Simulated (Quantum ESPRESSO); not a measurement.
# Cu2O (Pn-3m) in Quantum ESPRESSO: notebook

One crystal, Cu2O, is run at these levels: PBE; tasks: dielectric tensor.

Everything below comes from runs of Quantum ESPRESSO 7.5. Logs are shortened: lines on timing, memory, paths and dates and some standing lists are left out, and cuts for length are marked.

**Measured values to compare with.**

From “Importance of surface oxygen vacancies for ultrafast hot carrier relaxation and transport in Cu2O”, 2021, arxiv:2103.03167, for a bulk crystal of Cu2O: band gap 2.17 eV (direct).

How close the calculation comes is told below.

### 1 The structure

Symmetry: Pn-3m, No. 224, cubic system. The conventional cell has a = 4.260 Å, b = 4.260 Å, c = 4.260 Å, α = 90.00°, β = 90.00°, γ = 90.00°. Cu (site symmetry -3m) has 2 O at 1.84 Å as nearest neighbours. Around O (site symmetry -43m) lie 4 Cu at 1.84 Å.

### 2 Dielectric tensor, PBE

File pw.in:

```
&CONTROL
  calculation = 'scf'
  prefix = 'pwscf'
  outdir = './tmp'
  pseudo_dir = './pseudo'
  tprnfor = .true.
  tstress = .true.
  disk_io = 'low'
/
&SYSTEM
  ibrav = 0
  nat = 6
  ntyp = 2
  ecutwfc = 92
  nbnd = 57
  occupations = 'smearing'
  smearing = 'fd'
  degauss = 0.00367493
/
&ELECTRONS
  conv_thr = 1.2d-09
  electron_maxstep = 120
  mixing_beta = 0.5
/
ATOMIC_SPECIES
Cu    63.5460 Cu.upf
O     15.9990 O.upf
CELL_PARAMETERS angstrom
   4.2600000000    0.0000000000    0.0000000000
   0.0000000000    4.2600000000    0.0000000000
   0.0000000000    0.0000000000    4.2600000000
ATOMIC_POSITIONS crystal
Cu     0.2500000000    0.2500000000    0.2500000000
Cu     0.2500000000    0.7500000000    0.7500000000
Cu     0.7500000000    0.7500000000    0.2500000000
Cu     0.7500000000    0.2500000000    0.7500000000
O      0.0000000000    0.0000000000    0.0000000000
O      0.5000000000    0.5000000000    0.5000000000
K_POINTS automatic
4 4 4 0 0 0
```

File relax.in:

```
&CONTROL
  calculation = 'vc-relax'
  prefix = 'pwscf'
  outdir = './tmp'
  pseudo_dir = './pseudo'
  tprnfor = .true.
  tstress = .true.
  disk_io = 'low'
  nstep = 40
  forc_conv_thr = 0.0001
  etot_conv_thr = 1d-06
/
&SYSTEM
  ibrav = 0
  nat = 6
  ntyp = 2
  ecutwfc = 92
  nbnd = 57
  occupations = 'smearing'
  smearing = 'fd'
  degauss = 0.00367493
/
&ELECTRONS
  conv_thr = 1.2d-09
  electron_maxstep = 120
  mixing_beta = 0.5
/
&IONS
  ion_dynamics = 'bfgs'
/
&CELL
  cell_dynamics = 'bfgs'
  press = 0
  press_conv_thr = 0.2
/
ATOMIC_SPECIES
Cu    63.5460 Cu.upf
O     15.9990 O.upf
CELL_PARAMETERS angstrom
   4.2600000000    0.0000000000    0.0000000000
   0.0000000000    4.2600000000    0.0000000000
   0.0000000000    0.0000000000    4.2600000000
ATOMIC_POSITIONS crystal
Cu     0.2500000000    0.2500000000    0.2500000000
Cu     0.2500000000    0.7500000000    0.7500000000
Cu     0.7500000000    0.7500000000    0.2500000000
Cu     0.7500000000    0.2500000000    0.7500000000
O      0.0000000000    0.0000000000    0.0000000000
O      0.5000000000    0.5000000000    0.5000000000
K_POINTS automatic
4 4 4 0 0 0
```

File scf2.in:

```
&CONTROL
  calculation = 'scf'
  prefix = 'pwscf'
  outdir = './tmp'
  pseudo_dir = './pseudo'
  tprnfor = .true.
  tstress = .true.
  disk_io = 'low'
/
&SYSTEM
  ibrav = 0
  nat = 6
  ntyp = 2
  ecutwfc = 92
  nbnd = 57
  occupations = 'fixed'
/
&ELECTRONS
  conv_thr = 1d-13
  electron_maxstep = 120
  mixing_beta = 0.5
  startingpot = 'file'
  startingwfc = 'file'
/
ATOMIC_SPECIES
Cu    63.5460 Cu.upf
O     15.9990 O.upf
CELL_PARAMETERS angstrom
   4.3005879506    0.0000000000    0.0000000000
   0.0000000000    4.3005879506    0.0000000000
   0.0000000000    0.0000000000    4.3005879506
ATOMIC_POSITIONS crystal
Cu     0.2500000000    0.2500000000    0.2500000000
Cu     0.2500000000    0.7500000000    0.7500000000
Cu     0.7500000000    0.7500000000    0.2500000000
Cu     0.7500000000    0.2500000000    0.7500000000
O      0.0000000000    0.0000000000    0.0000000000
O      0.5000000000    0.5000000000    0.5000000000
K_POINTS automatic
4 4 4 0 0 0
```

File ph.in:

```
dielectric of Cu2O
&INPUTPH
  prefix = 'pwscf'
  outdir = './tmp'
  tr2_ph = 1d-18
  fildyn = 'dyn'
  niter_ph = 90
  alpha_mix(1) = 0.7
  epsil = .true.
  trans = .false.
  zeu = .true.
/
0.0000000000 0.0000000000 0.0000000000
```

Potentials or basis: unnamed-code NC SR PBE.

The run is started by

```sh
> OMP_NUM_THREADS=1 mpirun -n 4 pw.x -nk 2 -in pw.in > pw.out
> OMP_NUM_THREADS=1 mpirun -n 4 pw.x -nk 2 -in relax.in > relax.out
> OMP_NUM_THREADS=1 mpirun -n 4 pw.x -nk 2 -in scf2.in > scf2.out
> OMP_NUM_THREADS=1 mpirun -n 4 ph.x -nk 2 -in ph.in > ph.out
```

pw.out:

```text
[... set-up lines left out ...]
     Self-consistent Calculation

     iteration #  1     ecut=    92.00 Ry     beta= 0.50
     Davidson diagonalization with overlap
     ethr =  1.00E-02,  avg # of iterations =  5.4

     total energy              =   -1585.21858820 Ry
     estimated scf accuracy    <       1.99302146 Ry

     iteration #  2     ecut=    92.00 Ry     beta= 0.50
     Davidson diagonalization with overlap
     ethr =  2.26E-03,  avg # of iterations =  2.3

     total energy              =   -1585.82251730 Ry
     estimated scf accuracy    <       2.02221702 Ry

     iteration #  3     ecut=    92.00 Ry     beta= 0.50
     Davidson diagonalization with overlap
     ethr =  2.26E-03,  avg # of iterations =  2.3

     total energy              =   -1586.11908351 Ry
     estimated scf accuracy    <       0.02697910 Ry

     iteration #  4     ecut=    92.00 Ry     beta= 0.50
     Davidson diagonalization with overlap
     ethr =  3.07E-05,  avg # of iterations =  2.6

     total energy              =   -1586.12922296 Ry
     estimated scf accuracy    <       0.00557232 Ry

     iteration #  5     ecut=    92.00 Ry     beta= 0.50
     Davidson diagonalization with overlap
     ethr =  6.33E-06,  avg # of iterations =  3.8

     total energy              =   -1586.12877897 Ry
     estimated scf accuracy    <       0.00159742 Ry

     iteration #  6     ecut=    92.00 Ry     beta= 0.50
     Davidson diagonalization with overlap
     ethr =  1.82E-06,  avg # of iterations =  2.4

     total energy              =   -1586.12914301 Ry
     estimated scf accuracy    <       0.00009521 Ry

     iteration #  7     ecut=    92.00 Ry     beta= 0.50
     Davidson diagonalization with overlap
     ethr =  1.08E-07,  avg # of iterations =  2.0

     total energy              =   -1586.12912625 Ry
     estimated scf accuracy    <       0.00006623 Ry

     iteration #  8     ecut=    92.00 Ry     beta= 0.50
     Davidson diagonalization with overlap
     ethr =  7.53E-08,  avg # of iterations =  2.0

     total energy              =   -1586.12913353 Ry
     estimated scf accuracy    <       0.00000237 Ry

     iteration #  9     ecut=    92.00 Ry     beta= 0.50
     Davidson diagonalization with overlap
     ethr =  2.69E-09,  avg # of iterations =  2.0

     total energy              =   -1586.12913420 Ry
     estimated scf accuracy    <       0.00000024 Ry

     iteration # 10     ecut=    92.00 Ry     beta= 0.50
     Davidson diagonalization with overlap
     ethr =  2.74E-10,  avg # of iterations =  2.0

     total energy              =   -1586.12913424 Ry
     estimated scf accuracy    <       0.00000004 Ry

     iteration # 11     ecut=    92.00 Ry     beta= 0.50
     Davidson diagonalization with overlap
     ethr =  4.32E-11,  avg # of iterations =  1.1

     total energy              =   -1586.12913424 Ry
     estimated scf accuracy    <          7.4E-09 Ry

     iteration # 12     ecut=    92.00 Ry     beta= 0.50
     Davidson diagonalization with overlap
     ethr =  8.42E-12,  avg # of iterations =  2.0

     End of self-consistent calculation

          k = 0.0000 0.0000 0.0000 (  7809 PWs)   bands (ev):

  -100.6891-100.6876-100.6876-100.6876 -58.2742 -58.2602 -58.2602 -58.2602
   -57.9993 -57.9993 -57.9917 -57.9917 -57.9917 -57.9883 -57.9883 -57.9883
    -8.8588  -8.1049   4.0308   4.0308   4.0308   6.4422   6.4779   6.4779
     6.4779   8.3526   8.3526   8.4557   8.4557   8.4557   9.3666   9.3666
     9.4755   9.4755   9.4755   9.6004   9.6004   9.6004   9.8516   9.8516
     9.8516  11.3306  11.3306  11.3306  11.8239  12.5599  12.5599  19.2497
    19.2497  19.2497  20.6370  20.6370  20.6370  21.8566  24.0099  24.0099
    24.0099

          k = 0.0000 0.0000 0.2500 (  7785 PWs)   bands (ev):

  -100.6889-100.6878-100.6876-100.6876 -58.2721 -58.2622 -58.2601 -58.2601
   -57.9982 -57.9977 -57.9928 -57.9913 -57.9913 -57.9899 -57.9887 -57.9887
    -8.7473  -8.2136   4.1918   4.2535   4.2535   5.5672   5.9702   5.9702
     7.1078   8.4310   8.4635   8.6542   8.8297   8.8297   9.3329   9.3420
     9.3522   9.4100   9.4973   9.4973   9.6468   9.7514   9.7514   9.8151
     9.8151   9.9820  11.1770  11.1770  12.3553  13.4830  13.9052  18.3252
    18.6943  18.9895  18.9895  19.6345  19.6345  23.4155  23.6413  24.4854
    25.3160

          k = 0.0000 0.0000-0.5000 (  7752 PWs)   bands (ev):

  -100.6883-100.6883-100.6876-100.6876 -58.2672 -58.2672 -58.2601 -58.2601
   -57.9955 -57.9955 -57.9938 -57.9938 -57.9909 -57.9909 -57.9892 -57.9892
    -8.4791  -8.4791   4.6375   4.6375   4.7083   4.7083   5.3819   5.3819
     7.8991   7.8991   8.8085   8.8085   9.0212   9.0212   9.2304   9.2304
     9.3231   9.3231   9.3244   9.3244   9.5174   9.5174   9.7205   9.7205
    10.1510  10.1510  10.9225  10.9225  13.5594  13.5594  15.5669  15.5669
    18.7290  18.7290  19.0096  19.0096  20.6207  20.6207  24.9608  24.9608
    26.3748

          k = 0.0000 0.2500 0.2500 (  7757 PWs)   bands (ev):

  -100.6887-100.6878-100.6877-100.6876 -58.2707 -58.2637 -58.2601 -58.2601
   -57.9972 -57.9970 -57.9935 -57.9914 -57.9914 -57.9906 -57.9891 -57.9884
    -8.6633  -8.2851   3.9806   4.3603   4.7435   5.0090   5.7121   6.0501
     7.3550   8.5215   8.5266   8.7776   8.7890   9.0230   9.2049   9.2251
     9.2934   9.3622   9.4249   9.5650   9.6233   9.6682   9.6869   9.8589
     9.8605  10.1169  10.7640  11.0427  12.7639  13.8688  14.4784  16.7289
    17.5633  18.7333  18.9466  20.0022  20.9815  23.6654  23.6772  24.8860
    25.1082

          k = 0.0000 0.2500-0.5000 (  7748 PWs)   bands (ev):

  -100.6882-100.6882-100.6877-100.6877 -58.2673 -58.2673 -58.2601 -58.2601
   -57.9955 -57.9955 -57.9943 -57.9943 -57.9904 -57.9904 -57.9891 -57.9891
    -8.4679  -8.4679   4.1420   4.1420   5.0217   5.0217   5.5731   5.5731
     8.0631   8.0631   8.7224   8.7224   9.0215   9.0215   9.0826   9.0826
     9.2858   9.2858   9.5054   9.5054   9.5266   9.5266   9.8073   9.8073
    10.0999  10.0999  10.7839  10.7839  13.5499  13.5499  15.2287  15.2287
    18.4701  18.4701  18.8025  18.8025  22.7675  22.7675  24.0561  24.0563
    24.1583

          k = 0.0000-0.5000-0.5000 (  7788 PWs)   bands (ev):

  -100.6880-100.6880-100.6879-100.6879 -58.2674 -58.2674 -58.2600 -58.2600
   -57.9961 -57.9961 -57.9936 -57.9936 -57.9910 -57.9910 -57.9886 -57.9886
    -8.4568  -8.4568   3.9096   3.9096   5.0822   5.0822   5.7421   5.7421
     8.3181   8.3181   8.5917   8.5917   9.0883   9.0883   9.1431   9.1431
     9.1630   9.1630   9.4519   9.4519   9.5007   9.5007   9.8845   9.8845
    10.1361  10.1361  10.6721  10.6721  13.2416  13.2416  15.1513  15.1513
    18.1329  18.1329  19.6707  19.6707  22.2027  22.2027  23.6669  23.6669
    24.9680

          k = 0.2500 0.2500 0.2500 (  7772 PWs)   bands (ev):

  -100.6885-100.6878-100.6877-100.6877 -58.2709 -58.2636 -58.2601 -58.2601
   -57.9973 -57.9973 -57.9935 -57.9918 -57.9918 -57.9901 -57.9886 -57.9886
    -8.6249  -8.3054   4.1493   4.1493   4.5587   5.1807   5.7871   5.7871
     7.5870   8.4651   8.4651   8.9667   8.9811   8.9811   9.1229   9.1229
     9.2768   9.2768   9.4100   9.6280   9.6280   9.6556   9.7377   9.7377
     9.8611  10.4924  10.4924  10.8452  13.1587  14.4719  14.4719  15.9502
    16.7778  16.7778  21.0396  21.0396  21.9186  22.5944  22.8879  24.9715
    24.9716

          k = 0.2500 0.2500-0.5000 (  7812 PWs)   bands (ev):

  -100.6882-100.6881-100.6878-100.6877 -58.2710 -58.2636 -58.2601 -58.2600
   -57.9973 -57.9966 -57.9956 -57.9921 -57.9894 -57.9894 -57.9894 -57.9889
    -8.5793  -8.3329   4.0381   4.2978   4.3773   5.4813   5.5452   5.6440
     8.0305   8.1877   8.4575   8.9067   8.9675   9.0608   9.1071   9.1574
     9.2147   9.2942   9.4645   9.6010   9.6252   9.6354   9.6589   9.8304
    10.0900  10.2575  10.6099  10.7680  13.6278  14.2065  14.4122  15.8186
    16.0404  16.8318  21.2847  21.4627  21.5333  22.0686  23.5340  23.8230
    25.8684

          k = 0.2500-0.5000-0.5000 (  7760 PWs)   bands (ev):

  -100.6880-100.6879-100.6879-100.6879 -58.2725 -58.2622 -58.2600 -58.2600
   -57.9975 -57.9975 -57.9971 -57.9902 -57.9896 -57.9896 -57.9887 -57.9885
    -8.6192  -8.2691   4.0146   4.0146   4.4528   5.4814   5.6708   5.6708
     8.1989   8.1989   8.2099   8.8877   8.9305   9.1041   9.1041   9.1851
     9.3331   9.3331   9.4079   9.5203   9.6652   9.7055   9.7252   9.7252
    10.3974  10.3974  10.4403  10.7547  13.1047  14.6072  14.6072  14.8063
    16.5399  16.5399  20.0884  20.3970  22.9600  22.9600  24.6020  25.0125
    25.5771

          k =-0.5000-0.5000-0.5000 (  7784 PWs)   bands (ev):

  -100.6881-100.6879-100.6879-100.6879 -58.2747 -58.2600 -58.2600 -58.2600
   -57.9986 -57.9986 -57.9986 -57.9887 -57.9887 -57.9885 -57.9885 -57.9885
    -8.6801  -8.1827   4.1282   4.1282   4.1282   5.5997   5.5997   5.5997
     8.1118   8.1118   8.1118   8.8291   8.8291   9.1103   9.1103   9.1103
     9.4180   9.4180   9.4180   9.6168   9.6168   9.6168   9.7996   9.7996
    10.3018  10.7875  10.7875  10.7875  13.7642  13.7642  13.7642  16.1969
    16.1969  16.1969  18.4045  19.0267  25.2366  25.2366  26.3330  26.3330
    26.3330

     the Fermi energy is    11.6095 ev

!    total energy              =   -1586.12913424 Ry
     estimated scf accuracy    <          1.7E-10 Ry
     smearing contrib. (-TS)   =      -0.00001933 Ry
     internal energy E=F+TS    =   -1586.12911491 Ry

     The total energy is F=E-TS. E is the sum of the following terms:
     one-electron contribution =   -1040.51614456 Ry
     hartree contribution      =     560.24701596 Ry
     xc contribution           =    -205.48254583 Ry
     ewald contribution        =    -900.37744048 Ry

     convergence has been achieved in  12 iterations

     Forces acting on atoms (cartesian axes, Ry/au):

     atom    1 type  1   force =     0.00000000   -0.00000000    0.00000000
     atom    2 type  1   force =     0.00000000   -0.00000000   -0.00000000
     atom    3 type  1   force =     0.00000000   -0.00000000    0.00000000
     atom    4 type  1   force =    -0.00000000   -0.00000000    0.00000000
     atom    5 type  2   force =     0.00000000    0.00000000    0.00000000
     atom    6 type  2   force =     0.00000000    0.00000000    0.00000000

     Total force =     0.000000     Total SCF correction =     0.000000

     Computing stress (Cartesian axis) and pressure

          total   stress  (Ry/bohr**3)                   (kbar)     P=       34.87
   0.00023706   0.00000000   0.00000000           34.87        0.00        0.00
   0.00000000   0.00023706   0.00000000            0.00       34.87        0.00
   0.00000000   0.00000000   0.00023706            0.00        0.00       34.87

=------------------------------------------------------------------------------=
   JOB DONE.
=------------------------------------------------------------------------------=
```

Run time: 8.9 min. Hardware: 4 MPI ranks of AMD EPYC 7R43 (Zen 3), shared host; peak memory 0.4 GiB.

Results:

| Quantity | Value |
| --- | --- |
| Free energy | -21580.4110 eV |
| Relaxed volume | 13.26 Å³/atom |
| Relaxed cell | a = 4.301 Å, b = 4.301 Å, c = 4.301 Å, α = 90.00°, β = 90.00°, γ = 90.00° |
| Space group after relaxing (to 0.05 Å) | Pn-3m (No. 224) |
| Pressure after relaxing | 0.1 GPa |
| Band gap on the k mesh | 0.43 eV, direct |
| Electronic dielectric tensor (diagonal) | 10.47 |
| Born charges (mean of the diagonal) | Cu +0.86; O -1.83 e |

Step by step:
```
step  energy change (eV)  largest force (eV/Å)  pressure (GPa)  volume (Å³)
   1              0.0000                0.0000            3.49        77.31
   2             -0.0204                0.0000            1.26        78.69
   3             -0.0237                0.0000            0.06        79.50
   4             -0.0238                0.0000            0.00        79.54
```

Final structure:
```yaml
crystal:
  lattice:
    - [4.30059, 0.00000, 0.00000]
    - [0.00000, 4.30059, 0.00000]
    - [0.00000, 0.00000, 4.30059]
  atoms:
    - { symbol: Cu, position: [0.25000, 0.25000, 0.25000] }
    - { symbol: Cu, position: [0.25000, 0.75000, 0.75000] }
    - { symbol: Cu, position: [0.75000, 0.75000, 0.25000] }
    - { symbol: Cu, position: [0.75000, 0.25000, 0.75000] }
    - { symbol: O, position: [0.00000, 0.00000, 0.00000] }
    - { symbol: O, position: [0.50000, 0.50000, 0.50000] }
```

Electronic dielectric tensor:
```
10.47  0.00  0.00
 0.00 10.47  0.00
 0.00  0.00 10.47
```

Born effective charge tensors (e):
atom 1, Cu
```
0.86 0.44 0.44
0.44 0.86 0.44
0.44 0.44 0.86
```
atom 2, Cu
```
 0.86 -0.44 -0.44
-0.44  0.86  0.44
-0.44  0.44  0.86
```
atom 3, Cu
```
 0.86  0.44 -0.44
 0.44  0.86 -0.44
-0.44 -0.44  0.86
```
atom 4, Cu
```
 0.86 -0.44  0.44
-0.44  0.86 -0.44
 0.44 -0.44  0.86
```
atom 5, O
```
-1.83  0.00  0.00
 0.00 -1.83  0.00
 0.00  0.00 -1.83
```
atom 6, O
```
-1.83  0.00  0.00
 0.00 -1.83  0.00
 0.00  0.00 -1.83
```

Caveat: the mesh is thin for the dielectric tensor, Born charges and intensities, which usually come out too large; the gap is small at this level, which inflates the dielectric constant; the gap on the mesh is small and may close between mesh points, in which case fixed occupations spoil the response; on a mesh that holds Γ this program's dielectric tensor can be off by some percent beyond the error of the mesh; the Born charges break their sum rule by 0.20 e, a sign of too thin a mesh.

(Part 1 of 2 ends here.)
